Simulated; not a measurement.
**AlGaN₂: from supercell energies to defect levels (Cr on the Ga site)**

The calculation used DFT PBE, scalar-relativistic, plane waves, PAW. (420 eV cutoff, 4×4×4 k-mesh, shifted by half a step, Gaussian smearing of 0.01 eV, collinear spin)

Host crystal, relaxed:

```
Al Ga N
1.0
     3.16827    0.00000    0.00000
     0.00000    3.16827    0.00000
     0.00000    0.00000    4.46314
Al Ga N
1 1 2
Direct
  0.50000 0.50000 0.50000
  0.00000 0.00000 0.00000
  0.50000 0.00000 0.73827
  0.00000 0.50000 0.26173
```

The Cr on the Ga site was set at (0.000, 0.000, 0.000) of the host cell, in a supercell of 32 sites (358 Å³), relaxed at fixed cell in each charge q. The host's Kohn–Sham gap is 2.65 eV and its static dielectric constant 9.6 (mean). For each charge: the supercell's free energy over the neutral one with q electrons exchanged at the valence band top, F(q) − F(0) + qE_v; the image-charge term; and the term that aligns the potential far from the defect with the host's.

```csv
q,F(q) − F(0) + qE_v (eV),image charge (eV),alignment (eV)
+1,-2.283,0.304,0.093
0,0.000,0.000,0.000
-1,2.628,0.304,-0.086
```

Add the terms and find the levels between neighbouring charges, ε(q/q′) = [A(q′) − A(q)]/(q − q′), with and without the two corrections.

A(q): -1.886 eV for +1, 0.000 eV for 0, 2.846 eV for -1.
| level | corrected (eV over E_v) | uncorrected (eV) |
| --- | --- | --- |
| (+1/0) | 1.89 | 2.28 |
| (0/-1) | 2.85 | 2.63 |

As a check, a point charge in a simple cubic cell of this volume has q²αe²/(2εL) = 0.298 q² eV (e² = 14.40 eV Å, α = 2.837, L = 7.10 Å); the shape of the real cell can change it somewhat. The term grows as q², so it pushes donor levels down and acceptor levels up. The program doubts the alignment for q = +1, -1, so levels beside it are uncertain by about that term.

Which of these charges is lowest with the Fermi level at the valence band top, at mid-gap and at the conduction band bottom?

The line A(q) + qE_F that lies lowest gives the charge: +1 at E_F = 0.00 eV, +1 at E_F = 1.32 eV, 0 at E_F = 2.65 eV. (0/-1) falls outside this Kohn–Sham gap, so the change of charge isn't reached within it; the real gap is usually wider and may hold a localised level, while a level that comes from a carrier in the host's bands only marks the band edge and moves with it. In charge -1 the cell has partly filled levels, from a carrier spread over the host's bands, a defect level that the small cell broadens into a band, or a degenerate defect level that the symmetric start can't split, so the levels beside it are doubtful. In charge -1 the extra carrier may sit in the host's bands, sampled away from their edge; a term of -0.20 eV would put the level beside it at that edge (it also undoes corrections that don't apply to a spread carrier) and isn't included above. Charges beyond those computed could lie lower near the band edges.

The neutral defect forms at 1.51 eV with atoms taken from and returned to the elements. What are the formation energies at those three Fermi levels, and what share of sites would hold the defect at 1200 K with E_F at mid-gap, if the host still stood at that temperature?

E_f = E_f(0) + A(q) + qE_F = -0.38, 0.94, 1.51 eV. In the dilute limit the share is exp(−E_f/k_BT) = exp(−0.942/0.1034) = 1.1×10⁻⁴, leaving out degeneracy and vibrational entropy. A negative value marks a Fermi level that can't be reached at these chemical potentials: the defect would form first and pull it back. Both elements stand at their elemental potentials, a limit that the host or competing compounds often put out of reach. The small cell and the narrow Kohn–Sham gap leave errors of tenths of an eV or more, which change the share by orders of magnitude.

Cost: 4 runs of about 62 core-minutes in all, on Arm Neoverse V1 (shared hosts).